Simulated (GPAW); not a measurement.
# MoW (Cmmm) in GPAW: a series of runs

One crystal, MoW, is run at these levels: PBEsol; tasks: single point.

Program: GPAW 26.7.0. These are calculated values, not measurements. Logs are shortened: lines on timing, memory, paths and dates and some standing lists are left out, and cuts for length are marked. The log counts tension as positive stress, the text compression.

## 1. The crystal as given

The structure is orthorhombic, space group Cmmm (No. 65). Conventional cell: a = 3.159 Å, b = 4.469 Å, c = 4.307 Å, α = 90.00°, β = 90.00°, γ = 90.00°. W (site symmetry mmm) is surrounded by 4 Mo at 2.67 Å and 4 W at 2.74 Å. Mo (site symmetry mmm) has 4 W at 2.67 Å and 4 Mo at 2.74 Å as nearest neighbours.

The cell comes from a database or a generator and needn't be the stable form of this composition.

## 2. Single point, PBEsol, 15.20 Å³/atom

run.py

```python
from ase import Atoms
from ase.dft.bandgap import bandgap
from ase.io import write
from ase.units import GPa
from gpaw import GPAW, PW, setup_paths

setup_paths.insert(0, '.')

atoms = Atoms(['W', 'Mo'],
              cell=[[1.5792827, -2.23429939, 0.0],
                    [1.5792827, 2.23429939, 0.0],
                    [0.0, 0.0, 4.3071302784]],
              scaled_positions=[[0.5, 0.5, 0.5],
                                [0.0, 0.0, 0.0]],
              pbc=True)

calc = GPAW(mode=PW(600),
            xc='PBEsol',
            kpts={'size': (9, 9, 5), 'gamma': True},
            occupations={'name': 'fermi-dirac', 'width': 0.05},
            nbands=27,
            convergence={'density': 1e-05, 'energy': 1e-05},
            maxiter=150,
            txt='gpaw.txt')
atoms.calc = calc
energy = atoms.get_potential_energy()
forces = atoms.get_forces()
stress = atoms.get_stress()
calc.write('gs.gpw')
write('result.traj', atoms)
print(f'Energy: {energy:.6f} eV')
print('Forces (eV/A):')
print(forces.round(4))
print('Stress (GPa):', (stress / GPa).round(3))
print('Fermi level:', round(calc.get_fermi_level(), 4), 'eV')
print(f'Gap: {bandgap(calc)[0]:.4f} eV, direct: {bandgap(calc, direct=True)[0]:.4f} eV')
```

Potentials or basis: PAW data sets generated in the run's folder for this functional, pw.

Started as:

```
$ gpaw-setup -f PBEsol Mo W
$ OMP_NUM_THREADS=1 python run.py
```

gpaw.txt:

```text
__  _  _
 | _ |_)|_||  |
 |__||  | ||/\| - 26.7.0

Input parameters:
  mode=PW(ecut=600.0),
  convergence={'density': 1e-05, 'energy': 1e-05},
  kpts=MonkhorstPack(size=(9, 9, 5), gamma=True),
  maxiter=150,
  nbands=27,
  occupations=Occupations(name='fermi-dirac', width=0.05),
  xc=XC(name='PBEsol')

Diagonalizing LCAO Hamiltonian
Converting LCAO to pw mode

           W

       Mo

Atoms  # Å, Bohr magnetons
|   | symbol |        x |        y |        z |    initial magnetic moments |
|---|--------|----------|----------|----------|-----------------------------|
| 0 |      W | 1.579283 | 0.000000 | 2.153565 | ( 0.0000,  0.0000,  0.0000) |
| 1 |     Mo | 0.000000 | 0.000000 | 0.000000 | ( 0.0000,  0.0000,  0.0000) |

Unit cell  # Å
| periodic |        x |         y |        z |  lengths |     angles |
|----------|----------|-----------|----------|----------|------------|
|      yes | 1.579283 | -2.234299 | 0.000000 | 2.736097 |  90.000000 |
|      yes | 1.579283 |  2.234299 | 0.000000 | 2.736097 |  90.000000 |
|      yes | 0.000000 |  0.000000 | 4.307130 | 4.307130 | 109.491928 |

Number of symmetries: 8
Symmetry operations  # r_c * U_cc + t_c -> r_c
|   | kind |            matrix            |
|---|------|------------------------------|
| 0 |  E   |  1, 0, 0,  0, 1, 0,  0, 0, 1 |
| 1 |  σ   |  1, 0, 0,  0, 1, 0,  0, 0,-1 |
| 2 |  σ   |  0, 1, 0,  1, 0, 0,  0, 0, 1 |
| 3 |  C2  |  0, 1, 0,  1, 0, 0,  0, 0,-1 |
| 4 |  σ   |  0,-1, 0, -1, 0, 0,  0, 0, 1 |
| 5 |  C2  |  0,-1, 0, -1, 0, 0,  0, 0,-1 |
| 6 |  C2  | -1, 0, 0,  0,-1, 0,  0, 0, 1 |
| 7 |  i   | -1, 0, 0,  0,-1, 0,  0, 0,-1 |

BZ-sampling:
  Number of BZ points: 405
  Number of IBZ points: 75

  Monkhorst-Pack size: [9, 9, 5]
  Monkhorst-Pack shift: [0, 0, 0]

K-points  # in reciprocal-cell coordinates
|     |                                coordinates |     weight |
|-----|--------------------------------------------|------------|
|   0 | (  0.00000000,   0.00000000,   0.00000000) | 0.00246914 |
|   1 | (  0.00000000,   0.00000000,   0.20000000) | 0.00493827 |
|   2 | (  0.00000000,   0.00000000,   0.40000000) | 0.00493827 |
|   3 | (  0.11111111,  -0.11111111,   0.00000000) | 0.00493827 |
|   4 | (  0.11111111,  -0.11111111,   0.20000000) | 0.00987654 |
|   5 | (  0.11111111,  -0.11111111,   0.40000000) | 0.00987654 |
|   6 | (  0.11111111,   0.00000000,   0.00000000) | 0.00987654 |
|   7 | (  0.11111111,   0.00000000,   0.20000000) | 0.01975309 |
|   8 | (  0.11111111,   0.00000000,   0.40000000) | 0.01975309 |
|   9 | (  0.11111111,   0.11111111,   0.00000000) | 0.00493827 |
| ... |                                            |            |
|  74 | (  0.44444444,   0.44444444,   0.40000000) | 0.00987654 |

Plane wave coefficients: 1030
Cutoff: 600.0 eV

Spin-components: 1 (collinear spins)
Bands:           27
Projectors:      12
Spin-degeneracy: 2
Datatype:        complex128

Parallelization:
  kpt:    1
  domain: 1
  band:   1

Density:
  Valence electrons: 28.0
  Components: 1
  Grid points: [16 16 25]
  Charge: 0.0  # |e|

Potential:
  Grid points: [16 16 25]

species:
  W:
    name:    Tungsten
    Z:       74.0
    valence: 14
    core:    60
    charge:  0.0  # [|e|]
    compensation charges:
      type: gauss
      rc: 0.40  # [Å]
      lmax: 2
    cutoffs:
      filter: 2.36  # [Å]
      core: 3.02  # [Å]
    projectors
    | kind |    occ | energy [eV] | rcut [Å] |
    |------|--------|-------------|----------|
    |   5s |  2.000 |     -78.864 |    1.344 |
    |   6s |  2.000 |      -5.730 |    1.344 |
    |   5p |  6.000 |     -43.252 |    1.355 |
    |   6p |  0.000 |      -1.338 |    1.355 |
    |   5d |  4.000 |      -4.526 |    1.228 |
    |    d |        |      22.686 |    1.228 |

    Using partial waves for W as LCAO basis

  Mo:
    name:    Molybdenum
    Z:       42.0
    valence: 14
    core:    28
    charge:  0.0  # [|e|]
    compensation charges:
      type: gauss
      rc: 0.38  # [Å]
      lmax: 2
    cutoffs:
      filter: 2.16  # [Å]
      core: 1.42  # [Å]
    projectors
    | kind |    occ | energy [eV] | rcut [Å] |
    |------|--------|-------------|----------|
    |   4s |  2.000 |     -64.262 |    1.238 |
    |   5s |  1.000 |      -4.116 |    1.238 |
    |   4p |  6.000 |     -38.461 |    1.296 |
    |   5p |  0.000 |      -1.012 |    1.296 |
    |   4d |  5.000 |      -3.770 |    1.296 |
    |    d |        |      23.442 |    1.296 |

    Using partial waves for Mo as LCAO basis

Reference energy: -548717.482408  # eV

eigensolver:
  PPCG
  Converge bands: occupied
  niter=2

density mixing:
  MSR1-Mixer
  Pratt-step length: 0.05
  Maximum mixing coefficient: 0.75
  Old densities: 10
  SVD Regularization: 0.005
  Good broyden scale: 1.0
  Trust region scale: 1.0
  Backstep threshold: 4.0
  History deletion threshold: 6.0
  Fourier metric: weight=20.0, sigma=0.015

occupation numbers:
  Fermi-Dirac:
    width: 0.0500  # eV

poisson solver:
  ecut: 4800.0  # eV

xc functional:
  name: PBEsol with 2 nearest neighbor stencil

convergence criteria:
- Maximum integral of absolute [dens]ity change: 1e-05 electrons / valence electron
- Maximum [total energy] change in last 3 cyles: 1e-05 eV / valence electron
- Maximum integral of absolute [eigenst]ate change: 4e-08 eV^2 / valence electron
maximum number of iterations: 150

SCF iterations
|iter     | |      energy | eigst |  dens |
|---------|-|-------------|-------|-------|
|iter:   1| |  -26.152488 | +0.22 |       |
|iter:   2| |  -25.623414 | -2.31 | -1.06 |
|iter:   3| |  -24.658545 | -1.78 | -1.12 |
|iter:   4| |  -24.514993 | -2.21 | -1.48 |
|iter:   5| |  -24.517160 | -4.16 | -2.09 |
|iter:   6| |  -24.517560 | -4.39 | -2.35 |
|iter:   7| |  -24.517463 | -5.56 | -3.13 |
|iter:   8| |  -24.517463c| -7.27 | -3.98 |
|iter:   9| |  -24.517463c| -8.49c| -4.50 |
|iter:  10| |  -24.517463c| -8.61c| -5.20c|

Converged in 10 steps
Energy contributions relative to reference atoms: (reference = -548717.482408)

Energy contributions:
  Kinetic:          -1.803773
  Coulomb:          -4.129246
  Zero:             -0.307816
  External:          0.000000
  Xc:              -18.272539
  Entropy:          -0.008176
  Spinorbit:         0.000000
  ----------------------------
  Free energy:     -24.521551
  Extrapolated:    -24.517463

dipole moment: (-11.838586, 0.000000, -16.143510)  # |e|*Ang

Fermi level: 14.594
Eigenvalues  # (at kpt = [0.000, 0.000, 0.000])
| band index |      eig [eV] | occ [0-2] |
|------------|---------------|-----------|
|          0 |       -59.264 |     2.000 |
|        ... |               |           |
|          6 |       -20.218 |     2.000 |
|          7 |       -20.023 |     2.000 |
|          8 |         5.809 |     2.000 |
|          9 |         8.680 |     2.000 |
|         10 |        10.850 |     2.000 |
|         11 |        12.799 |     2.000 |
|         12 |        13.299 |     2.000 |
|         13 |        13.437 |     2.000 |
|         14 |        16.199 |     0.000 |
|         15 |        16.245 |     0.000 |
|         16 |        16.329 |     0.000 |
|         17 |        16.954 |     0.000 |
|         18 |        17.373 |     0.000 |
|         19 |        20.565 |     0.000 |
|         20 |        26.173 |     0.000 |
|         21 |        27.091 |     0.000 |
|        ... |               |           |
|         26 |        37.366 |     0.000 |

No gap
No difference between direct/indirect transitions

Forces  # eV/Ang
|        x |       y |       z |
|----------|---------|---------|
| -0.00000 | 0.00000 | 0.00000 |  # W    0
| -0.00000 | 0.00000 | 0.00000 |  # Mo   1

Stress tensor  # eV/Ang^3
|         x |         y |         z |
|-----------|-----------|-----------|
| -0.008136 |  0.000000 |  0.000000 |
|  0.000000 | -0.020554 |  0.000000 |
|  0.000000 |  0.000000 | -0.074074 |

# Writing to gs.gpw (mode='')
```

Wall time 30 s (1 thread of Arm Neoverse V2, shared host); peak memory 0.18 GiB.

What came out:

```yaml
Free_energy: -24.5216 eV
Pressure: 5.5 GPa
Band_gap_on_the_k_mesh: none (metal or under the smearing width)
```

Caveat: the density grid can change from cell to cell, which puts small steps into energies and stress.

## 3. Single point, PBEsol, 15.51 Å³/atom

run.py: that of step 2 with these lines changed.

```diff
@@ -11,3 +11,3 @@
                     [1.5792827, 2.23429939, 0.0],
-                    [0.0, 0.0, 4.3071302784]],
+                    [0.0, 0.0, 4.3968621592]],
               scaled_positions=[[0.5, 0.5, 0.5],
```

Potentials or basis: PAW data sets generated in the run's folder for this functional, pw.

Started as:

```
$ gpaw-setup -f PBEsol Mo W
$ OMP_NUM_THREADS=1 python run.py
```

Run time: 31 s. Hardware: 1 thread of Arm Neoverse V2, shared host; peak memory 0.18 GiB.

The run converged. Its results:

| Quantity | Value |
| --- | --- |
| Free energy | -24.5471 eV |
| Pressure | -1.0 GPa |
| Band gap on the k mesh | none (metal or under the smearing width) |

Caveat: the density grid can change from cell to cell, which puts small steps into energies and stress.
